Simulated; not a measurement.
Input and command of a calculation (plane waves; scalar-relativistic PAW potentials unless the input names others):

```yaml
crystal:
  lattice:
    - [0.0, 2.5578981844, 2.5578981844]
    - [2.5578981844, 0.0, 2.5578981844]
    - [2.5578981844, 2.5578981844, 0.0]
  atoms:
    - { symbol: Zr, position: [-0.0019793136, -0.0019793136, -0.0019793136] }
    - { symbol: O, position: [0.2556428191, 0.2556428191, 0.2556428191] }
    - { symbol: O, position: [0.7556428191, 0.7556428191, 0.7556428191] }
basis:
  ecutwfc: 420
kpoints:
  mp_grid: { grid: [8, 8, 8] }
hamiltonian:
  xc: pbe
scf:
  occupations: { method: gaussian, width: 0.05 }
  max_iter: 100
output:
  forces: true
  eigenvalues: true
  stress: true
magnetization:
  spin_polarized: true
  initial_magnetization: 1
```

```bash
dft run input.yaml --threads 2 --pin off --max-ram 5120MiB --backend cpu --events-out ev --progress --plain --runs-dir out
```

Abridged log:
```
Basis set: ecut = 420 eV, 645 PW (Γ), exchange–correlation on 50×50×50 points (8 copies of the dense FFT grid, shifted against one another)
Bands: 17, of which v1, the nominal top of the filled ones, is band 12 counted from 1 (11 counted from 0)
Symmetry: 6 space group operations
k-points: 65 of 512 (time reversal used)
SCF iter   1: F=—  HF=-5318.349039 eV  |F-HF|=—  |Δ(HF+E_count)|=         —  Δρ=3.94e-2 (↑3.94e-2 ↓3.21e-2) dr2=1.74e0  dr2_m=2.03e-2  M=1.000 μB ∫|m|=1.000 μB  β_m=0.30  ethr=3.10e-3  ⟨swp⟩=5.6  Hψ=9435  notcnv=0
Mixer restart at iter 1: flushing history
spin=Collinear: Kerker preconditioning applied to the charge; magnetization (m = ρ↑ − ρ↓) channel mixes plain (no charge-response kernel on spin).
SCF iter   2: F=—  HF=-5320.296110 eV  |F-HF|=—  |Δ(HF+E_count)|=         —  Δρ=3.55e-2 (↑2.73e-2 ↓3.55e-2) dr2=4.90e-1  dr2_m=2.01e-1  M=0.000 μB ∫|m|=0.056 μB  β_m=0.30  ethr=3.10e-3  ⟨swp⟩=2.0  Hψ=3784  notcnv=0  defer=82
Mixer restart at iter 2: flushing history
SCF iter   3: F=—  HF=-5321.630169 eV  |F-HF|=—  |Δ(HF+E_count)|=    1.33e0  Δρ=2.64e-2 (↑1.73e-2 ↓2.64e-2) dr2=2.30e-1  dr2_m=1.01e-1  M=0.000 μB ∫|m|=0.042 μB  β_m=0.57  ethr=2.04e-3  ⟨swp⟩=2.0  Hψ=2780  notcnv=0  defer=82
SCF iter   4: F=—  HF=-5323.691695 eV  |F-HF|=—  |Δ(HF+E_count)|=    2.06e0  Δρ=1.04e-2 (↑1.04e-2 ↓5.97e-3) dr2=2.74e-2  dr2_m=5.46e-3  M=0.000 μB ∫|m|=0.016 μB  β_m=0.58  ethr=9.57e-4  ⟨swp⟩=2.2  Hψ=3844  notcnv=0  defer=82
SCF iter   5: F=—  HF=-5323.775753 eV  |F-HF|=—  |Δ(HF+E_count)|=   8.41e-2  Δρ=3.62e-3 (↑2.61e-3 ↓3.62e-3) dr2=1.31e-2  dr2_m=5.62e-4  M=0.000 μB ∫|m|=0.007 μB  β_m=0.63  ethr=1.14e-4  ⟨swp⟩=2.6  Hψ=4310  notcnv=0  defer=129
SCF iter   6: F=—  HF=-5323.810103 eV  |F-HF|=—  |Δ(HF+E_count)|=   3.44e-2  Δρ=6.21e-4 (↑6.21e-4 ↓5.87e-4) dr2=2.55e-4  dr2_m=1.19e-5  M=0.000 μB ∫|m|=0.001 μB  β_m=0.73  ethr=5.45e-5  ⟨swp⟩=2.0  Hψ=3858  notcnv=0  defer=129
SCF iter   7: F=—  HF=-5323.810609 eV  |F-HF|=—  |Δ(HF+E_count)|=   5.06e-4  Δρ=6.73e-5 (↑6.11e-5 ↓6.73e-5) dr2=1.22e-6  dr2_m=3.85e-7  M=0.000 μB ∫|m|=0.000 μB  β_m=0.80  ethr=1.06e-6  ⟨swp⟩=2.4  Hψ=3672  notcnv=0  defer=129
SCF iter   8: F=—  HF=-5323.810538 eV  |F-HF|=—  |Δ(HF+E_count)|=   7.07e-5  Δρ=2.36e-5 (↑2.36e-5 ↓1.47e-5) dr2=2.96e-7  dr2_m=3.69e-8  M=0.000 μB ∫|m|=0.000 μB  β_m=0.75  ethr=5.08e-9  ⟨swp⟩=2.0  Hψ=3770  notcnv=0  defer=129
SCF iter   9: F=—  HF=-5323.810538 eV  |F-HF|=—  |Δ(HF+E_count)|=   1.30e-7  Δρ=1.22e-5 (↑1.22e-5 ↓8.24e-6) dr2=9.39e-8  dr2_m=6.98e-9  M=0.000 μB ∫|m|=0.000 μB  β_m=0.65  ethr=1.23e-9  ⟨swp⟩=2.0  Hψ=3256  notcnv=0  defer=129
SCF iter  10: F=—  HF=-5323.810539 eV  |F-HF|=—  |Δ(HF+E_count)|=   5.06e-8  Δρ=4.53e-6 (↑4.53e-6 ↓2.73e-6) dr2=8.00e-9  dr2_m=1.85e-9  M=0.000 μB ∫|m|=0.000 μB  β_m=0.65  ethr=3.91e-10  ⟨swp⟩=2.0  Hψ=3211  notcnv=0  defer=129
SCF iter  11: F=—  HF=-5323.810539 eV  |F-HF|=—  |Δ(HF+E_count)|=   1.17e-8  Δρ=1.04e-6 (↑1.04e-6 ↓1.02e-6) dr2=2.29e-10  dr2_m=1.25e-10  M=0.000 μB ∫|m|=0.000 μB  β_m=0.76  ethr=3.33e-11  ⟨swp⟩=2.0  Hψ=3182  notcnv=0  defer=129
SCF iter  12: F=-5323.810539 eV  HF=-5323.810539 eV  |F-HF|=5.46e-12  |Δ(HF+E_count)|=  7.80e-10  Δρ=2.28e-7 (↑2.28e-7 ↓1.99e-7) dr2=1.51e-11  dr2_m=2.09e-12  M=0.000 μB ∫|m|=0.000 μB  ethr=1.00e-12  ⟨swp⟩=5.2  Hψ=8237  notcnv=0
SCF 1 converged in 12 iterations: F = -5323.810539 eV  dr2 = 1.51e-11
WARN: the starting moments were not kept: the SCF closed with an absolute magnetisation of 1.1e-6 μB, where they sum to 1 μB in size (3 sites). That is at most 0.1 of that sum. Measured as dr2_m measures the in/out step, that magnetisation stands 4.3e-13 eV from none, at or under the dr2_threshold of 1.0e-7 eV: it is no larger than a step whose dr2_m would equal this threshold. The system may hold no moment; this SCF shows only that its start led to no more than that. To try another start: raise the starting moments (crystal.atoms[].spin, magnetization.per_species, magnetization.initial_magnet ...
SCF converged after 12 iterations
Magnetization: 0.0000 μB (12.0000 up, 12.0000 down)
Absolute magnetization: 0.0000 μB (∫|ρ↑−ρ↓|, with the PAW one-centre terms)
Spin contamination: 0.0000 ħ² per cell (⟨S²⟩ above its minimum at these occupations)
Per-site moments (μB) at R_I (Å): [(-1.29369384e-7, 0.88591241), (2.52992067e-7, 0.90486676), (2.70830199e-7, 0.88591241)]
Free energy (F): -5323.810539 eV
Harris-Foulkes:  -5323.810539 eV  (|F-HF|=5.46e-12)
Internal energy: -5323.810539 eV  (E = F + TS)
E sigma→0 (E₀):  -5323.810539 eV
Fermi energy:    13.594257 eV
--- Forces (eV/Å), atoms counted from 1 ---
  atom   1  Zr     0.17223985     0.17223985     0.17223985
  atom   2  O     -0.05751653    -0.05751653    -0.05751653
  atom   3  O     -0.11472383    -0.11472383    -0.11472383
--- Stress (GPa, compression-positive) ---
        0.467676       0.215086       0.215086
        0.215086       0.467676       0.215086
        0.215086       0.215086       0.467676
  P = ⅓ Tr σ = 0.4677 GPa (4.677 kbar)
```

Apart from outputs and empty bands, the input differs from a reference run on usual settings in magnetization: not typed → {"spin_polarized": true, "initial_magnetization": 1}; scf.max_iter: not typed → 100. The reference, at the same geometry (not necessarily relaxed), gave pressure 0.47 GPa, largest force 0.298 eV/Å, gap on the mesh 3.37 eV. This run converged in 12 SCF iterations (reference: 6) with an energy at zero smearing within 0.01 meV/atom of the reference's, pressure 0.47 GPa, largest force 0.298 eV/Å, gap on the mesh 3.37 eV.

Time: 4.8 s on 2 threads of Arm Neoverse V2 (shared host), peak memory 0.36 GiB.